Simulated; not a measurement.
The system is NaFeO2.

```xyz
4
Lattice="1.5090 0.8712 5.3371 -1.5090 0.8712 5.3371 0.0000 -1.7424 5.3371" Properties=species:S:1:pos:R:3 pbc="T T T"
Fe    0.0000    0.0000    8.0056
Na    0.0000    0.0000    0.0000
O     0.0000    0.0000    3.7604
O     0.0000    0.0000   12.2508
```

The cell is a database's computed one.

Program: an electronic-structure code. Alike in all runs: task single point; level PBE; potentials or basis built-in PAW; spin collinear, ferromagnetic start; cell as given; k mesh 9 × 9 × 9; cutoff (eV) 420; smearing fermi-dirac 0.05 eV.

**Question.** Order these runs on this cell by their pressure, lowest first.
A. fixed moment (μB) 4.5
B. fixed moment (μB) 2.2
C. fixed moment (μB) 0.8
D. fixed moment (μB) 3.0
E. fixed moment (μB) 6.0

**Answer.** C (-13.9 GPa), B (-8.3 GPa), D (-4.2 GPa), A (3.5 GPa), E (22.2 GPa).

Caveats: the total moment is fixed, so each spin has its own Fermi level; a cell with one magnetic atom can't hold antiferromagnetic order, which such compounds often take; the thresholds are loose for stress.

Timing: 5 timed runs behind this (PBE single point; inputs of 4 atoms) needed 6.5 to 11 s of wall time each (median 8 s), on 2 threads of Arm Neoverse V1. The hosts were shared, and the program was a development build.
